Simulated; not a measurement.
**Mg-25 fingerprints of the forms of CaMgAsO4F**

Computed with an electronic-structure code: DFT, PBE, plane waves and PAW, scalar-relativistic, 420 eV cutoff. Q(Mg-25) = 199.4 mb, I = 5/2. The cells come from the COD and the Materials Project (computed, not necessarily observed phases), with the atoms as given or relaxed (PBE, cell held). Calculated pressures reach 4 GPa in size and forces 0.3 eV/Å in them. Spin–orbit coupling is left out.

(1) A calculated Mg-25 parameter set reads: |C_Q| = 6.26 MHz, η = 0.43. Which structure does it belong to?
A.
CaMgAsO4F
```cif
data_CaMgAsO4F
_symmetry_space_group_name_H-M 'C2/c'
_symmetry_Int_Tables_number 15
_cell_length_a 6.6880
_cell_length_b 8.9440
_cell_length_c 7.0446
_cell_angle_alpha 90.000
_cell_angle_beta 113.154
_cell_angle_gamma 90.000
loop_
_atom_site_label
_atom_site_type_symbol
_atom_site_symmetry_multiplicity
_atom_site_Wyckoff_symbol
_atom_site_fract_x
_atom_site_fract_y
_atom_site_fract_z
Ca Ca 4 e 0.5000 0.1662 0.7500
Mg Mg 4 a 0.5000 0.5000 0.4999
As As 4 e 0.5000 0.8208 0.7499
O7 O 8 f 0.6781 0.9383 0.9272
O9 O 8 f 0.3836 0.2860 0.3800
F F 4 e 0.5000 0.4167 0.7499
```
B.
CaMgAsO4F
Space group Cc (No. 9); a = 6.7995, b = 9.0547, c = 7.2067 Å, β = 113.51°.

```
site  Wyckoff  site symmetry       x       y       z
  Ca       4a              1  0.4972  0.3326  0.2424
  Mg       4a              1  0.4962  0.9992  0.0005
  As       4a              1  0.4971  0.3210  0.7494
  O7       4a              1  0.8171  0.0609  0.0781
  O8       4a              1  0.6113  0.2142  0.6203
  O9       4a              1  0.3832  0.2140  0.8792
 O10       4a              1  0.1747  0.9394  0.9228
   F       4a              1  0.4948  0.9177  0.7495
```

Answers

(1) A. CaMgAsO4F in C2/c gives |C_Q| = 6.26 MHz, η = 0.43; there Mg has 2 F at 1.91 Å, 4 O at 2.08–2.11 Å. CaMgAsO4F in Cc gives |C_Q| = 4.83 MHz, η = 0.60; there Mg has 2 F at 1.95 Å, 4 O at 2.10–2.15 Å.

Of two timed runs behind this (inputs of 16 atoms), the shorter needed 70 s of wall time and the longer 3.8 min, on one thread of Arm Neoverse V2. Launch command of the longer: `dft run input.yaml --threads 1 --pin off --max-ram 3072MiB --backend cpu --events-out ev --progress --plain --runs-dir out`. The hosts were shared with other jobs. The program was a development build.
